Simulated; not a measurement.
**TiCo3: a faulty run and its cure**

Someone meant to compute TiCo3 with r2SCAN, plane waves and PAW and wrote this input.

```yaml
crystal:
  lattice:
    - [3.614, 0.0, 0.0]
    - [0.0, 3.614, 0.0]
    - [0.0, 0.0, 3.614]
  atoms:
    - { symbol: Ti, position: [0.0, 0.0, 0.0], spin: -0.03 }
    - { symbol: Co, position: [0.0, 0.5, 0.5], spin: 0.03 }
    - { symbol: Co, position: [0.5, 0.0, 0.5], spin: 0.03 }
    - { symbol: Co, position: [0.5, 0.5, 0.0], spin: 0.03 }
basis:
  ecutwfc: 500
kpoints:
  mp_grid: { grid: [12, 12, 12] }
hamiltonian:
  xc: r2scan
scf:
  occupations: { method: gaussian, width: 0.1 }
  lower_state_search: "off"
output:
  forces: true
  stress: true
  eigenvalues: true
  populations: true
magnetization:
  spin_polarized: true
```

Command:

```bash
dft run input.yaml --threads 1 --pin off --max-ram 2560MiB --backend cpu --events-out ev --progress --plain --runs-dir out
```

Output, shortened (HF is the Harris–Foulkes energy, dr2 the density residual in eV):

```text
PAW frozen core: Co, regenerated for the run's functional (the file was generated under x = pbe(κ = 0.804, μ = 0.2195), c = pbe(β = 0.0667))
Initial density: superposition of atomic densities
Starting moments: Σ|m| = 0.12 μB on 4 of 4 sites
SCF iter   1: F=-17892.620517 eV  HF=-17900.091327 eV  Δρ=5.89e-2 (↑5.81e-2 ↓5.89e-2) dr2=8.65e0  dr2_τ=5.94e-2  dr2_m=5.68e-4  M=0.077 μB ∫|m|=0.099 μB
spin=Collinear: Kerker preconditioning applied to the charge; magnetization (m = ρ↑ − ρ↓) channel mixes plain (no charge-response kernel on spin).
SCF iter   2: F=-17898.436291 eV  HF=-17899.348429 eV  Δρ=3.58e-2 (↑3.40e-2 ↓3.58e-2) dr2=1.32e0  dr2_τ=1.28e-2  dr2_m=6.48e-4  M=0.086 μB ∫|m|=0.120 μB  κ⁻¹=1.0e0(r=1)
SCF iter   3: F=-17898.713177 eV  HF=-17899.190577 eV  Δρ=1.80e-2 (↑1.76e-2 ↓1.80e-2) dr2=6.99e-1  dr2_τ=9.18e-3  dr2_m=4.62e-4  M=0.090 μB ∫|m|=0.125 μB  κ⁻¹=3.8e-2(r=2)
SCF iter   4: F=-17899.006809 eV  HF=-17899.149316 eV  Δρ=1.33e-2 (↑1.23e-2 ↓1.33e-2) dr2=2.21e-1  dr2_τ=7.19e-3  dr2_m=3.39e-4  M=0.089 μB ∫|m|=0.134 μB  κ⁻¹=3.1e-4(r=3)
   ...
SCF iter  52: F=-17899.167065 eV  HF=-17899.167065 eV  Δρ=1.06e-6 (↑1.06e-6 ↓9.20e-7) dr2=1.19e-10  dr2_τ=6.88e-12  dr2_m=3.70e-10  M=-0.000 μB ∫|m|=0.000 μB  κ⁻¹=2.0e-5(r=8)
SCF iter  53: F=-17899.167065 eV  HF=-17899.167065 eV  Δρ=8.67e-7 (↑7.34e-7 ↓8.67e-7) dr2=3.99e-11  dr2_τ=4.21e-12  dr2_m=2.51e-10  M=-0.000 μB ∫|m|=0.000 μB  κ⁻¹=6.4e-5(r=8)
SCF iter  54: F=-17899.167065 eV  HF=-17899.167065 eV  Δρ=4.41e-7 (↑2.76e-7 ↓4.41e-7) dr2=2.54e-11  dr2_τ=2.01e-12  dr2_m=3.90e-11  M=-0.000 μB ∫|m|=0.000 μB
the SCF closed 45.30 meV above the free energy of iteration 32 of the SCF that came to this state, or of a state that it met there and left: the closed state is not the lowest of this functional
WARN: the starting moments were not kept: the SCF closed with an absolute magnetisation of 1.0e-4 μB, where they sum to 0.12 μB in size (4 sites). That is at most 0.1 of that sum. Measured as dr2_m measures the in/out step, that magnetisation stands 6.2e-9 eV from none, at or under the dr2_threshold of 1.0e-7 eV: it is no larger than a step whose dr2_m would equal this threshold. The system may hold no moment …
SCF 1 converged in 54 iterations: F = -17899.167065 eV  dr2 = 2.54e-11
this state was not tested for a lower state beside it, because the mixer in use, unlike msr1, does not test its closes by its own steps (another_mixer; see scf.mixing.algorithm and scf.lower_state_search)
SCF converged after 54 iterations
Magnetization: -0.0001 μB (31.5000 up, 31.5000 down)
Absolute magnetization: 0.0001 μB (∫|ρ↑−ρ↓|, with the PAW one-centre terms)
Per-site moments (μB) at R_I (Å): [(8.2657e-6, 1.0541), (-2.5582e-5, 1.0541), (-2.5582e-5, 1.0541), (-2.5582e-5, 1.0541)]
Free energy (F): -17899.167065 eV
E sigma→0 (E₀):  -17899.156435 eV
Entropy (-TS):   -0.021260 eV (-5.315 meV/atom)
Fermi energy:    17.315764 eV
--- Forces (eV/Å), atoms counted from 1 ---
  atom   1  Ti    -0.00000000     0.00000000    -0.00000000
  atom   2  Co     0.00000000    -0.00000000    -0.00000000
  atom   3  Co     0.00000000    -0.00000000    -0.00000000
  atom   4  Co     0.00000000     0.00000000     0.00000000
--- Stress (GPa, compression-positive) ---
      -12.919177      -0.000000       0.000000
       -0.000000     -12.919177       0.000000
        0.000000      -0.000000     -12.919177
  P = ⅓ Tr σ = -12.9192 GPa (-129.192 kbar)
```

Question: The run finished without an error. What is wrong all the same?

Answer: The fault is starting moments far too small. From so small a seed the loop ended on another magnetic state. The cure is moments near the expected size.

The change to the input:

```diff
 crystal:
   atoms:
-    - { symbol: Ti, position: [0.0, 0.0, 0.0], spin: -0.03 }
-    - { symbol: Co, position: [0.0, 0.5, 0.5], spin: 0.03 }
-    - { symbol: Co, position: [0.5, 0.0, 0.5], spin: 0.03 }
-    - { symbol: Co, position: [0.5, 0.5, 0.0], spin: 0.03 }
+    - { symbol: Ti, position: [0.0, 0.0, 0.0], spin: -0.76 }
+    - { symbol: Co, position: [0.0, 0.5, 0.5], spin: 1.46 }
+    - { symbol: Co, position: [0.5, 0.0, 0.5], spin: 1.46 }
+    - { symbol: Co, position: [0.5, 0.5, 0.0], spin: 1.46 }
 scf:
-  lower_state_search: "off"
```

Result of the mended run: a pressure of -4.27 GPa, no gap, site moments (μB) Ti -0.68, Co +1.35 (×3). The faulty run's energy lay 132 meV per atom higher. The faulty run also carried warnings: seeded moment not kept; stability check not made.

The mended run took 88 s on 1 thread of Oxide Virtual Turin-like Processor (Zen 5), on a shared host, peak memory 0.75 GiB.